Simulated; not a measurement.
# SrHg: trial inputs, part 2 of 2

Aim: change settings of a sound input for SrHg at random, sound and unsound, see how each run ends, and step back from each failure until it runs.

DFT PBE, scalar-relativistic, plane waves, PAW for the reference; the trials change it, as their inputs show.

These settings were drawn at random to show what each does; none of the numbers is a converged property of the crystal.

The input of step 2, to which the differences refer:

```yaml
crystal:
  lattice:
    - [3.96299693, 0.0, 0.0]
    - [0.0, 3.96299693, 0.0]
    - [0.0, 0.0, 3.96299693]
  atoms:
    - { symbol: Sr, position: [0.5, 0.5, 0.5] }
    - { symbol: Hg, position: [0.0, 0.0, 0.0] }
basis:
  ecutwfc: 420
kpoints:
  mp_grid: { grid: [4, 4, 4] }
hamiltonian:
  xc: pbe
scf:
  occupations: { method: gaussian, width: 0.1 }
output:
  forces: true
  stress: true
  eigenvalues: true
```

## (8) Trial 6

Changes to input.yaml since step 2:

```diff
@@ -9,7 +9,8 @@
 basis:
-  ecutwfc: 420
+  ecutwfc: "11 Ha"
 kpoints:
-  mp_grid: { grid: [4, 4, 4] }
+  mp_grid: { grid: [1, 1, 1] }
 hamiltonian:
   xc: pbe
+  hubbard: { sites: [{ species: Hg, l: d, u_eff: 0.88 }], projectors: atomic }
 scf:
@@ -18,3 +19,3 @@
   forces: true
-  stress: true
+  stress: false
   eigenvalues: true
```

Command:

```sh
> dft run input.yaml --threads 1 --pin off --max-ram 1331MiB --backend cpu --events-out ev --progress --plain --runs-dir out
```

The program printed, cut to the lines that bear on the results:

```text
Warning: basis.ecutwfc = 299.325248705868 eV is below the records' recommended 420 eV, and the density's cutoff is lower with it unless basis.ecutrho_ratio is high enough to keep the records' density cutoff: compare with a run at a higher cutoff
Warning: RAYON_NUM_THREADS=1 ignored (pool sized by the plan → 1); use --threads N
[...]
Pseudopotentials: kind: paw
Pseudopotential: Sr, paw, valence charge 10, recommended cutoff 420 eV (normal), Sr.paw
Pseudopotential: Hg, paw, valence charge 20, recommended cutoff 420 eV (normal), Hg.paw
Functional definition: PBE
[...]
Crystal: 2 atoms, lattice volume = 62.240 Å³
Basis set: ecut = 299.325248705868 eV, 739 PW (Γ), exchange–correlation on 48×48×48 points (8 copies of the dense FFT grid, shifted against one another)
Bands: 19, of which v1, the nominal top of the filled ones, is band 15 counted from 1 (14 counted from 0)
Symmetry: 48 space group operations
Space group: Pm-3m (ITA 221), of the structure as read, at distance tolerance 4.0e-5 Å
k-points: 1
[...]
SCF iter   1: F=—  HF=-17362.568898 eV  |F-HF|=—  |Δ(HF+E_count)|=         —  Δρ=1.01e-1  dr2=1.55e1  ethr=3.10e-3  ⟨swp⟩=6.0  Hψ=93  notcnv=0
[...]
SCF iter   8: F=-17357.018980 eV  HF=-17357.018980 eV  |F-HF|=2.83e-8  |Δ(HF+E_count)|=   1.37e-6  Δρ=7.74e-6  dr2=3.03e-8  ethr=3.33e-10  ⟨swp⟩=4.0  Hψ=98  notcnv=0
[...]
SCF converged after 8 iterations
Free energy (F): -17357.018980 eV
[...]
E sigma→0 (E₀):  -17356.962561 eV
Entropy (-TS):   -0.112838 eV (-56.419 meV/atom)
Fermi energy:    12.653282 eV
[...]
--- Forces (eV/Å), atoms counted from 1 ---
  atom   1  Sr     0.00000000    -0.00000000    -0.00000000
  atom   2  Hg     0.00000000    -0.00000000    -0.00000000
[...]
--- Band table (eV) ---
  k-point 0: bands = ["-106.4198", "-54.8569", "-54.8569", "-54.8569", "-23.2328", "-5.3150", "-5.3150", "-5.3150", "1.0800", "1.0800", "1.4597", "1.4597", "1.4597", "3.0813", "12.6533", "12.6533", "14.2547", "14.2547", "14.2547"]
Occupation matrices written to <dir>
```

Wall time 1.1 s (1 thread of an x86-64 CPU, shared host); peak memory 0.26 GiB.

The run converges in 8 SCF iterations on 1 irreducible k-points: no gap on the mesh. It warns that the cutoff lies under the recommended one. Under a U the state reached may not be the lowest.

## (9) Trial 7

Changes to input.yaml since step 2:

```diff
@@ -12,6 +12,10 @@
   mp_grid: { grid: [4, 4, 4] }
+  band_path: { path: [VBM, CBM], npoints: 5 }
 hamiltonian:
   xc: pbe
+  pseudopotentials: { kind: paw, accuracy: perfect }
 scf:
   occupations: { method: gaussian, width: 0.1 }
+  n_extra_bands: 12
+  max_iter: 20
 output:
```

Command:

```sh
> dft run input.yaml --threads 1 --pin off --max-ram 1331MiB --backend cpu --events-out ev --progress --plain --runs-dir out
```

The program printed:

```text
Error: YAML parse error: error: line 16 column 44: unknown variant `perfect`, expected one of standard, stringent, lanthanide_3plus
  --> <input>:16:44
   |
14 | hamiltonian:
15 |   xc: pbe
16 |   pseudopotentials: { kind: paw, accuracy: perfect }
   |                                            ^ unknown variant `perfect`, expected one of standard, stringent, lanthanide_3plus
17 | scf:
18 |   occupations: { method: gaussian, width: 0.1 }
   |
```

Wall time 0.03 s (1 thread, shared host); peak memory 0.05 GiB.

The program refuses the input.

## (10) Trial 7, with the potentials set back

Changes to input.yaml since step 9:

```diff
@@ -15,3 +15,2 @@
   xc: pbe
-  pseudopotentials: { kind: paw, accuracy: perfect }
 scf:
```

Command:

```sh
> dft run input.yaml --threads 1 --pin off --max-ram 1331MiB --backend cpu --events-out ev --progress --plain --runs-dir out
```

The program printed, cut to the lines that bear on the results:

```text
Warning: RAYON_NUM_THREADS=1 ignored (pool sized by the plan → 1); use --threads N
scf.n_extra_bands = 12 over 15 filled bands (N_el = 30.0): the run solves 27 bands
[...]
Pseudopotentials: kind: paw
Pseudopotential: Sr, paw, valence charge 10, recommended cutoff 420 eV (normal), Sr.paw
Pseudopotential: Hg, paw, valence charge 20, recommended cutoff 420 eV (normal), Hg.paw
Functional definition: PBE
[...]
Crystal: 2 atoms, lattice volume = 62.240 Å³
Basis set: ecut = 420 eV, 1213 PW (Γ), exchange–correlation on 54×54×54 points (8 copies of the dense FFT grid, shifted against one another)
Bands: 27, of which v1, the nominal top of the filled ones, is band 15 counted from 1 (14 counted from 0)
Symmetry: 48 space group operations
Space group: Pm-3m (ITA 221), of the structure as read, at distance tolerance 4.0e-5 Å
k-points: 10 of 64
[...]
NSCF: frozen V_eff on 20 k-points
NSCF: frozen V_eff on 20 k-points
NSCF: frozen V_eff on 20 k-points
NSCF: frozen V_eff on 10 k-points
NSCF: frozen V_eff on 7 k-points
NSCF: frozen V_eff on 6 k-points
NSCF: frozen V_eff on 6 k-points
NSCF: frozen V_eff on 6 k-points
WARN: the band path's VBM lies 2.459 eV over its CBM: any gap on the run's own k-points comes from their sampling
NSCF: frozen V_eff on 6 k-points
SCF converged after 6 iterations
Free energy (F): -17358.702605 eV
[...]
E sigma→0 (E₀):  -17358.698793 eV
Entropy (-TS):   -0.007623 eV (-3.811 meV/atom)
Fermi energy:    10.540248 eV
[...]
--- Forces (eV/Å), atoms counted from 1 ---
  atom   1  Sr     0.00000000    -0.00000000     0.00000000
  atom   2  Hg    -0.00000000     0.00000000    -0.00000000
[...]
--- Stress (GPa, compression-positive) ---
        1.593730       0.000000       0.000000
       -0.000000       1.593730       0.000000
        0.000000       0.000000       1.593730
  P = ⅓ Tr σ = 1.5937 GPa (15.937 kbar)
--- Band table (eV; the first three rows and the last of 10) ---
[... band rows left out ...]
[...]
```

It took 8.8 s on 1 thread of an x86-64 CPU, shared host; peak memory 0.31 GiB.

The run converges in 6 SCF iterations on 10 irreducible k-points: the reference's energy to 0.01 meV per atom, pressure 1.59 GPa, no gap on the mesh.

## (11) The trials side by side

This closing draws on all 2 parts.

| trial | keys drawn | first outcome | set back | last run, energy against the reference (per atom) | its CPU time |
| --- | --- | --- | --- | --- | --- |
| 1 | the charge, the task | converged | none | n/a | 16 s |
| 2 | the mixing, the occupations, the task | converged | none | 0.74 meV | 3 s |
| 3 | the search for lower states | converged | none | 0.00 meV | 2.2 s |
| 4 | the structure, the wavefunction cutoff, the occupations | converged | none | -1.83 meV | 2.8 s |
| 5 | the dispersion correction, the wavefunction cutoff, the k-points, the occupations, the spin settings, the task, the functional | converged | none | n/a | 1.7 s |
| 6 | the Hubbard term, the wavefunction cutoff, the k-points, the outputs asked | converged | none | n/a | 0.99 s |
| 7 | the band count, the SCF limits, the potentials, the task | refused | the potentials | 0.00 meV | 8.7 s |

Of the 7 drawn inputs in this table 6 converged at once. Energies (at zero smearing) are compared only where functional, U, dispersion, potentials, charge, fields and number of atoms are the reference's. Settings here are deliberately varied, not converged.
